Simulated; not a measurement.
Crystal: NiTe2 (Melonite).

```
CELL_PARAMETERS angstrom
3.86100 0.00000 0.00000
-1.93050 3.34372 0.00000
0.00000 0.00000 5.29700
ATOMIC_POSITIONS crystal
Te 0.66667 0.33333 0.75000
Te 0.33333 0.66667 0.25000
Ni 0.00000 0.00000 0.00000
```

Base run:

| Quantity | Value |
| --- | --- |
| Program | unnamed code |
| Functional | PBEsol |
| Potentials or basis | all-electron LAPW, scalar-relativistic |
| Cutoff | 270 eV |
| Density cutoff | 1081 eV |
| Basis error allowed | 0.002 eV/atom |
| k mesh | 8 × 8 × 5 |
| Occupations | fermi-dirac, width 0.05 eV |
| Spin | collinear spin, ferromagnetic start |
| Starting moments | [0.0, 0.0, 1.0] μB |
| Hubbard terms | Ni d U = 4 eV |

Its results: band gap on the k mesh none (metal or under the smearing width); pressure -3.3 GPa; net moment 0.21 μB per cell; largest force 0.221 eV/Å.

Problem. The run is repeated on the same cell with these changes: hubbard terms from Ni d U = 4 eV to Ni d U = 2 eV. What comes out?

Solution. Band gap on the k mesh none (metal or under the smearing width); pressure -3.3 GPa; net moment 0.00 μB per cell; largest force 0.222 eV/Å.

Caveats: the magnetic state may not be the lowest; U is the effective U less J, on atomic orbitals that reach past the spheres; the U is typed as a test and isn't derived for this compound.

Not every run made on this cell is shown here.

Of two timed runs behind this (inputs of 3 atoms), the shorter took 25 s of wall time and the longer 27 s, on 4 threads of Arm Neoverse V2. Launch command: `dft run input.yaml --threads 4 --pin off --max-ram 12288MiB --backend cpu --events-out ev --progress --plain --runs-dir out`. The hosts were shared, and the program was a development build.
